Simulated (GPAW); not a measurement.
Cu:

```
CELL_PARAMETERS angstrom
-1.44279 1.44279 1.37608
1.44279 -1.44279 1.37608
1.44279 1.44279 -1.37608
ATOMIC_POSITIONS crystal
Cu 0.00000 0.00000 0.00000
```

This isn't the form of Cu at room conditions, which is fcc.

- Program: GPAW 26.7.0
- Task: relaxation of cell and atoms
- Functional: PBEsol
- Dispersion: D3(BJ)
- Potentials or basis: PAW data sets generated in the run's folder for this functional
- Cutoff: 600 eV
- Basis: pw
- k mesh: 13 × 13 × 13
- Occupations: fermi-dirac, width 0.05 eV
- Spin: no spin polarisation

At the start: pressure -6.9 GPa; volume 11.46 Å³/atom.

Task: Where does the relaxation end?

Result: Over 4 steps the energy falls by 9.9 meV/atom and the volume is 10.99 Å³/atom (-4.1 %); space group I4/mmm (No. 139, to 0.05 Å).

The path:
| step | energy change (eV) | largest force (eV/Å) | pressure (GPa) | volume (Å³) |
| --- | --- | --- | --- | --- |
| 1 | 0.0000 | 0.0000 | -6.93 | 11.46 |
| 2 | -0.0076 | 0.0000 | -3.57 | 11.22 |
| 3 | -0.0099 | 0.0000 | 0.26 | 10.98 |
| 4 | -0.0099 | 0.0000 | 0.00 | 10.99 |

Final structure:
```xyz
1
Lattice="-1.4227 1.4227 1.3578 1.4227 -1.4227 1.3578 1.4227 1.4227 -1.3578" Properties=species:S:1:pos:R:3 pbc="T T T"
Cu    0.0000    0.0000    0.0000
```

Caveat: with this Cu data set, volumes or pressures lay over 1.5 % or 2 GPa off other programs in two to four cells of ten; the real-space grid changes only in steps as the cell moves; pairwise dispersion overbinds metals, which lowers pressure and volume.

Cost: the PBEsol+D3(BJ) cell relaxation behind this took 1.7 min of wall time on one thread of Intel Xeon Platinum 8259CL (Skylake/Cascade Lake). The host was shared with other jobs, which can slow a run.
